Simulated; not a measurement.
## How much do the gradients of SnO2 depend on the method?

Cell: a computed structure from the Materials Project (it need not be an observed phase).

Space group I4/m (No. 87); a = 10.7466, c = 3.2325 Å.

| site | Wyckoff | site symmetry | x | y | z |
| --- | --- | --- | --- | --- | --- |
| Sn | 8h | m.. | 0.1689 | 0.3511 | 0.0000 |
| O5 | 8h | m.. | 0.9570 | 0.6610 | 0.5000 |
| O9 | 8h | m.. | 0.7944 | 0.8451 | 0.0000 |

One atom of each set is listed; the run and its k-mesh use a cell of 12 atoms with edges of 7.77, 7.77, 7.77 Å.

First run. All values are calculated (DFT, PBE, plane waves and PAW, scalar-relativistic, 420 eV cutoff, Γ-centred 8×8×8 k-points, Fermi–Dirac smearing 0.02 eV), not measured.

```csv
site,V_zz (10²¹ V/m²),η
Sn,7.36,0.40
O5,-11.26,0.15
O9,-6.01,0.07
```

Second run. The same atoms and settings, except that the functional is r2SCAN and the cutoff is 500 eV.

Problem. What does the second run give?

Solution. 

```json
{"site": "Sn", "V_zz": "7.13", "η": "0.41", "change of V_zz": "-0.23"}
{"site": "O5", "V_zz": "-11.03", "η": "0.13", "change of V_zz": "+0.23"}
{"site": "O9", "V_zz": "-6.06", "η": "0.08", "change of V_zz": "-0.05"}
```

The largest change of V_zz is on Sn, from 7.36 to 7.13. In per cent, |V_zz| changes by -3 on Sn, -2 to +1 on O (all sites that start above 0.5). Isomer shifts (Sn against SnO₂, from the density at the nucleus and a line fitted to measured compounds for each functional; the lines scatter by about 0.1 mm/s, so smaller changes between functionals mean little): Sn 0.19 → 0.19 mm/s.

Without spin–orbit coupling (the program notes it for Sn) the gradients can shift by some per cent, and by up to a factor of two, as the program warns.
For the first run: The largest force is 0.3 eV/Å, so the atoms aren't at the calculated equilibrium and relaxing them would move these values.
For the second run: At this cell the r2SCAN pressure is -6 GPa, so with r2SCAN the cell would shrink if it were relaxed. The entry's cell may itself be off. The largest force is 0.8 eV/Å, so the atoms aren't at the calculated equilibrium and relaxing them would move these values. With these PAW files V_zz is typically within 2 to 3 % of all-electron values, but misses above 10 % occur on Sn.

Of two timed runs behind this (inputs of 12 atoms), the shorter took 84 s of wall time and the longer 2.5 min, on one thread of Arm Neoverse V1. Launch command: `dft run input.yaml --threads 1 --pin off --max-ram 2560MiB --backend cpu --events-out ev --progress --plain --runs-dir out`. The hosts were shared with other jobs. The program was a development build.
